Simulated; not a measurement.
# CaCl2 (P4_2/mnm): reference runs

How does CaCl2 come out in PBE? The cell is run as given and disturbed.

All numbers are computed with an electronic-structure code; they aren't measurements. Logs are shortened: lines on timing, memory, paths and dates and some standing lists are left out, and cuts for length are marked.

## Step 1: Starting point

The structure is tetragonal, space group P4_2/mnm (No. 136). Conventional cell: a = 6.405 Å, b = 6.405 Å, c = 4.184 Å, α = 90.00°, β = 90.00°, γ = 90.00°. Ca (site symmetry mmm) is surrounded by 6 Cl at 2.75 Å. Around Cl (site symmetry m2m) lie 3 Ca at 2.75 Å.

The cell comes from a database or a generator and needn't be the stable form of this composition.

## Step 2: Single point, PBE

File input.yaml:

```yaml
crystal:
  lattice:
    - [6.40523845, 0.0, 0.0]
    - [0.0, 6.40523845, 0.0]
    - [0.0, 0.0, 4.18432545]
  atoms:
    - { symbol: Ca, position: [0.0, 0.0, 0.0] }
    - { symbol: Ca, position: [0.5, 0.5, 0.5] }
    - { symbol: Cl, position: [0.19679613, 0.80320387, 0.5] }
    - { symbol: Cl, position: [0.30320387, 0.30320387, 0.0] }
    - { symbol: Cl, position: [0.80320387, 0.19679613, 0.5] }
    - { symbol: Cl, position: [0.69679613, 0.69679613, 0.0] }
hamiltonian:
  xc: pbe
  pseudopotentials: { kind: paw }
kpoints:
  mp_grid: { grid: [4, 4, 7] }
scf:
  occupations: { method: fermi_dirac, width: 0.05 }
output:
  forces: true
  stress: true
  eigenvalues: true
  write_density: true
  write_potential: true
  elf: true
  volumetric_format: npy
```

Potentials or basis: built-in PAW.

On the command line:

```sh
$ dft run input.yaml --threads 2 --pin off --max-ram 5120MiB --backend cpu --events-out ev --progress --plain --runs-dir out
```

Output:

```text
Warning: RAYON_NUM_THREADS=2 ignored (pool sized by the plan → 2); use --threads N
Engine: dft, x86_64-unknown-linux-gnu
Pseudopotentials: kind: paw
Pseudopotential: Ca, paw, valence charge 10, recommended cutoff 420 eV (normal), Ca.paw
Pseudopotential: Cl, paw, valence charge 7, recommended cutoff 420 eV (normal), Cl.paw
Functional definition: PBE
  parameter kappa = 0.804
  parameter beta = 0.06672455060314922
  exchange = pbe_x(kappa = kappa, mu = beta*pi^2/3)
  correlation = pbe_c(beta = beta)
Crystal: 6 atoms, lattice volume = 171.671 Å³
Basis set: ecut = 420 eV, 3337 PW (Γ), exchange–correlation on 90×90×60 points (8 copies of the dense FFT grid, shifted against one another)
Bands: 30, of which v1, the nominal top of the filled ones, is band 24 counted from 1 (23 counted from 0)
Symmetry: 16 space group operations
Space group: P42/mnm (ITA 136), of the structure as read, at distance tolerance 5.6e-5 Å
k-points: 24 of 112
Non-local potential: Ca, projectors of the file, l = 0: 3, l = 1: 2, l = 2: 2
Non-local potential: Cl, projectors of the file, l = 0: 2, l = 1: 2, l = 2: 2
PAW form: soft (Blöchl's): semilocal exchange-correlation on the pseudo side does not see the compensation charge
PAW one-centre angular grid: Ca, 110 points (default); XC on 64 Gauss nodes
PAW one-centre angular grid: Cl, 110 points (default); XC on 64 Gauss nodes
Initial density: superposition of atomic densities (neutral atoms: chi_scale 0, normalization atom), corrected by the library's trained network
Initial wavefunctions: pseudopotential atomic-orbital guess
Functional: x = pbe(κ = 0.804, μ = 0.2195149727645171), c = pbe(β = 0.06672455060314922)
SCF iter   1: F=—  HF=-7966.187884 eV  |F-HF|=—  |Δ(HF+E_count)|=         —  Δρ=5.26e-4  dr2=3.03e-4  ethr=1.77e-3  ⟨swp⟩=10.0  Hψ=4106  notcnv=0
preconditioner: auto → Resta (q_TF=auto, 2.206 Å⁻¹)  ε∞=2.7  [insulator: Δε(μ)=5.323 eV  Ē_g=14.610 eV  σ=0.050 eV  W_gap=1.00  n_scr=38 (ndim 8)  ℏωp=18.8 eV  f_vac=0.095  D(μ)=0.00/eV (n_scr^D=0)  ε∞_Penn≈2.7]
SCF iter   2: F=—  HF=-7966.189527 eV  |F-HF|=—  |Δ(HF+E_count)|=   1.64e-3  Δρ=3.68e-4  dr2=3.40e-4  ethr=6.31e-7  ⟨swp⟩=3.5  Hψ=1847  notcnv=0  defer=3
SCF iter   3: F=—  HF=-7966.189519 eV  |F-HF|=—  |Δ(HF+E_count)|=   7.68e-6  Δρ=2.02e-4  dr2=8.40e-5  ethr=6.31e-7  ⟨swp⟩=2.1  Hψ=934  notcnv=0  defer=3
SCF iter   4: F=—  HF=-7966.189578 eV  |F-HF|=—  |Δ(HF+E_count)|=   5.88e-5  Δρ=4.86e-5  dr2=4.41e-6  ethr=1.75e-7  ⟨swp⟩=2.0  Hψ=1066  notcnv=0  defer=4
SCF iter   5: F=—  HF=-7966.189582 eV  |F-HF|=—  |Δ(HF+E_count)|=   4.38e-6  Δρ=2.35e-5  dr2=1.55e-6  ethr=9.19e-9  ⟨swp⟩=2.2  Hψ=1051  notcnv=0  defer=4
SCF iter   6: F=—  HF=-7966.189582 eV  |F-HF|=—  |Δ(HF+E_count)|=   2.14e-7  Δρ=7.49e-6  dr2=1.71e-7  ethr=3.23e-9  ⟨swp⟩=2.3  Hψ=1045  notcnv=0  defer=4
SCF iter   7: F=-7966.189582 eV  HF=-7966.189582 eV  |F-HF|=2.16e-8  |Δ(HF+E_count)|=   4.11e-8  Δρ=2.94e-6  dr2=2.92e-8  ethr=2.08e-10  ⟨swp⟩=13.1  Hψ=4952  notcnv=0
SCF 1 converged in 7 iterations: F = -7966.189582 eV  dr2 = 2.92e-8
SCF converged after 7 iterations
Free energy (F): -7966.189582 eV
Harris-Foulkes:  -7966.189582 eV  (|F-HF|=2.16e-8)
Internal energy: -7966.189582 eV  (E = F + TS)
E sigma→0 (E₀):  -7966.189582 eV
Fermi energy:    4.308297 eV
--- Per-component energies (eV) ---
  E_band       = -442.171264
  E_kinetic    = 1202.087531
  E_local      = -2842.563316  (includes V_loc(G=0)·N_el)
  E_nonlocal   = 240.491631
  E_hartree    = 953.964060
  E_xc         = -705.329657
  E_vxc        = -833.392836  (∫ρ·V_xc dr)
  E_paw        = -4354.094320  (= ΣΔE_a)
  E_vpaw       = -116.724034  (= ΣTr[D̂ρ^β])
  E_aug_tail   = 0.000346  (compensation charges beyond the density's cutoff)
  E_ewald      = -2460.745857
  E_smearing   = -0.000000  (= −TS)
  E_closure    = 0.000000  (closes the sum)
  Σ components = -7966.189582   (vs F -7966.189582, Δ=0.00e0)
--- Forces (eV/Å), atoms counted from 1 ---
  atom   1  Ca     0.00000000    -0.00000000     0.00000000
  atom   2  Ca     0.00000000    -0.00000000    -0.00000000
  atom   3  Cl    -0.00729660     0.00729660     0.00000000
  atom   4  Cl     0.00729660     0.00729660    -0.00000000
  atom   5  Cl     0.00729660    -0.00729660    -0.00000000
  atom   6  Cl    -0.00729660    -0.00729660     0.00000000
  max |Σ_I F_I| component: 2.60e-18 eV/Å
--- Stress (GPa, compression-positive) ---
        0.638541       0.000000       0.000000
        0.000000       0.638541       0.000000
        0.000000       0.000000       0.529769
  P = ⅓ Tr σ = 0.6023 GPa (6.023 kbar)
--- Band table (eV; the first three rows and the last of 24) ---
  k-point 0: bands = ["-36.8799", "-36.8787", "-17.9448", "-17.9448", "-17.8977", "-17.8977", "-17.8791", "-17.8736", "-11.5039", "-11.1269", "-11.0117", "-11.0117", "-1.1493", "-0.2251", "-0.0927", "0.2984", "0.2984", "0.3755", "0.3755", "0.4143", "1.1199", "1.3668", "1.3668", "1.6215", "6.9598", "7.1297", "7.5069", "7.8944", "7.8944", "7.8997"]
  k-point 1: bands = ["-36.8793", "-36.8783", "-17.9389", "-17.9389", "-17.8973", "-17.8973", "-17.8953", "-17.8907", "-11.4520", "-11.1100", "-11.0240", "-11.0240", "-1.0527", "-0.1988", "-0.0055", "0.1654", "0.1654", "0.2597", "0.5136", "0.5136", "0.8578", "1.2875", "1.2875", "1.5506", "7.1907", "7.5065", "7.6951", "7.7943", "7.7943", "7.8378"]
  k-point 2: bands = ["-36.8781", "-36.8774", "-17.9314", "-17.9285", "-17.9251", "-17.9251", "-17.8971", "-17.8971", "-11.3237", "-11.0832", "-11.0517", "-11.0517", "-0.8019", "-0.1638", "-0.0352", "0.0939", "0.0939", "0.2410", "0.3228", "0.5966", "0.5966", "1.1019", "1.1019", "1.3360", "7.6548", "7.7546", "7.8090", "7.8090", "8.0019", "8.4152"]
  k-point 23: bands = ["-36.8769", "-36.8769", "-17.9591", "-17.9591", "-17.9128", "-17.9128", "-17.8985", "-17.8985", "-11.1229", "-11.1229", "-11.0903", "-11.0903", "-0.7513", "-0.7513", "-0.2894", "-0.2894", "0.3224", "0.3224", "0.5424", "0.5424", "1.1167", "1.1167", "1.2483", "1.2483", "7.8020", "7.8020", "7.8150", "7.8150", "8.3416", "8.3416"]
```

Run time: 8.1 s. Hardware: 2 threads of Intel Xeon at 2.70GHz, shared host; peak memory 0.47 GiB.

What came out:

| Quantity | Value |
| --- | --- |
| Free energy | -7966.1896 eV |
| Pressure | 0.6 GPa |
| Largest force | 0.010 eV/Å |
| Band gap on the k mesh | 5.34 eV, direct |

Forces in eV/Å, atoms in the order of the input:
```
Ca   0.000  0.000  0.000
Ca   0.000  0.000  0.000
Cl  -0.007  0.007  0.000
Cl   0.007  0.007  0.000
Cl   0.007 -0.007  0.000
Cl  -0.007 -0.007  0.000
```

Caveat: odd divisions of the mesh miss points on the zone boundary, where band edges often lie, so the gap on the mesh can be too wide. A hybrid or GW would open this gap; PBE tends to underestimate it.

## Step 3: Single point, PBE (atoms moved at random, drawn with an rms of 0.05 Å)

File input.yaml:

```yaml
crystal:
  lattice:
    - [6.40523845, 0.0, 0.0]
    - [0.0, 6.40523845, 0.0]
    - [0.0, 0.0, 4.18432545]
  atoms:
    - { symbol: Ca, position: [0.005716, 0.007929, 0.005529] }
    - { symbol: Ca, position: [0.502134, 0.501337, 0.491565] }
    - { symbol: Cl, position: [0.193799, 0.804943, 0.493057] }
    - { symbol: Cl, position: [0.310534, 0.297519, 0.000574] }
    - { symbol: Cl, position: [0.803593, 0.198696, 0.498674] }
    - { symbol: Cl, position: [0.696577, 0.691757, -0.007738] }
hamiltonian:
  xc: pbe
  pseudopotentials: { kind: paw }
kpoints:
  mp_grid: { grid: [4, 4, 7] }
scf:
  occupations: { method: fermi_dirac, width: 0.05 }
output:
  forces: true
  stress: true
  eigenvalues: true
```

Potentials or basis: built-in PAW.

On the command line:

```sh
$ dft run input.yaml --threads 2 --pin off --max-ram 5120MiB --backend cpu --events-out ev --progress --plain --runs-dir out
```

Output:

```text
Warning: RAYON_NUM_THREADS=2 ignored (pool sized by the plan → 2); use --threads N
[... 9 set-up lines as earlier in the session ...]
Crystal: 6 atoms, lattice volume = 171.671 Å³
Basis set: ecut = 420 eV, 3337 PW (Γ), exchange–correlation on 90×90×60 points (8 copies of the dense FFT grid, shifted against one another)
Bands: 30, of which v1, the nominal top of the filled ones, is band 24 counted from 1 (23 counted from 0)
Symmetry: 1 space group operations
Space group: P1 (ITA 1), of the structure as read, at distance tolerance 5.6e-5 Å
k-points: 58 of 112 (time reversal used)
[... 3 set-up lines as earlier in the session ...]
[... 25 lines left out ...]
  E_nonlocal   = 240.519686
  E_hartree    = 956.106511
  E_xc         = -705.393390
  E_vxc        = -833.478773  (∫ρ·V_xc dr)
  E_paw        = -4354.104169  (= ΣΔE_a)
  E_vpaw       = -116.732534  (= ΣTr[D̂ρ^β])
  E_aug_tail   = 0.000346  (compensation charges beyond the density's cutoff)
  E_ewald      = -2458.735935
  E_smearing   = -0.000000  (= −TS)
  E_closure    = 0.000000  (closes the sum)
  Σ components = -7966.170951   (vs F -7966.170951, Δ=0.00e0)
--- Forces (eV/Å), atoms counted from 1 ---
  atom   1  Ca    -0.20014138    -0.17715977    -0.17013315
  atom   2  Ca    -0.04961608     0.03801260     0.07902367
  atom   3  Cl     0.05917507    -0.07279347     0.12011422
  atom   4  Cl     0.02681271     0.07990005    -0.08943351
  atom   5  Cl     0.04052018    -0.03166419     0.04843316
  atom   6  Cl     0.12324783     0.16370432     0.01199263
  max |Σ_I F_I| component: 2.97e-6 eV/Å
--- Stress (GPa, compression-positive) ---
        0.735220       0.041660       0.127692
        0.041660       0.702347       0.010183
        0.127692       0.010183       0.706988
  P = ⅓ Tr σ = 0.7149 GPa (7.149 kbar)
--- Band table (eV; the first three rows and the last of 58) ---
  k-point 0: bands = ["-36.8814", "-36.8527", "-17.9414", "-17.9351", "-17.8891", "-17.8795", "-17.8787", "-17.8506", "-11.5104", "-11.1420", "-11.0118", "-10.9957", "-1.1483", "-0.2366", "-0.0901", "0.2907", "0.3152", "0.3491", "0.3730", "0.4207", "1.1107", "1.3611", "1.3692", "1.6190", "6.9747", "7.1284", "7.5256", "7.8967", "7.9109", "7.9208"]
  k-point 1: bands = ["-36.8810", "-36.8522", "-17.9350", "-17.9306", "-17.8956", "-17.8872", "-17.8796", "-17.8678", "-11.4582", "-11.1269", "-11.0244", "-11.0055", "-1.0522", "-0.2092", "-0.0059", "0.1525", "0.1705", "0.2593", "0.5093", "0.5208", "0.8493", "1.2807", "1.2903", "1.5495", "7.2040", "7.5071", "7.7021", "7.7971", "7.8075", "7.8616"]
  k-point 2: bands = ["-36.8799", "-36.8511", "-17.9330", "-17.9213", "-17.9197", "-17.9063", "-17.8821", "-17.8805", "-11.3302", "-11.1084", "-11.0526", "-11.0228", "-0.8032", "-0.1720", "-0.0487", "0.0850", "0.0982", "0.2480", "0.3150", "0.6042", "0.6123", "1.0911", "1.1008", "1.3400", "7.6599", "7.7434", "7.8077", "7.8455", "8.0123", "8.3931"]
  k-point 57: bands = ["-36.8790", "-36.8502", "-17.9622", "-17.9373", "-17.9142", "-17.9054", "-17.8839", "-17.8771", "-11.1633", "-11.1263", "-11.0897", "-11.0495", "-0.7546", "-0.7512", "-0.2911", "-0.2866", "0.3030", "0.3121", "0.5500", "0.5782", "1.0999", "1.1149", "1.2386", "1.2550", "7.7764", "7.8074", "7.8313", "7.8552", "8.3332", "8.3395"]
```

Run time: 13 s. Hardware: 2 threads of Intel Xeon at 2.70GHz, shared host; peak memory 0.53 GiB.

What came out:

```yaml
Free_energy: -7966.1710 eV
Pressure: 0.7 GPa
Largest_force: 0.317 eV/Å
Band_gap_on_the_k_mesh: 5.36 eV, direct
```

Forces on the atoms (eV/Å):
```
Ca  -0.200 -0.177 -0.170
Ca  -0.050  0.038  0.079
Cl   0.059 -0.073  0.120
Cl   0.027  0.080 -0.089
Cl   0.041 -0.032  0.048
Cl   0.123  0.164  0.012
```

Stress tensor (GPa, compression positive):
```
0.74 0.04 0.13
0.04 0.70 0.01
0.13 0.01 0.71
```

Caveat: odd divisions of the mesh miss points on the zone boundary, where band edges often lie, so the gap on the mesh can be too wide.
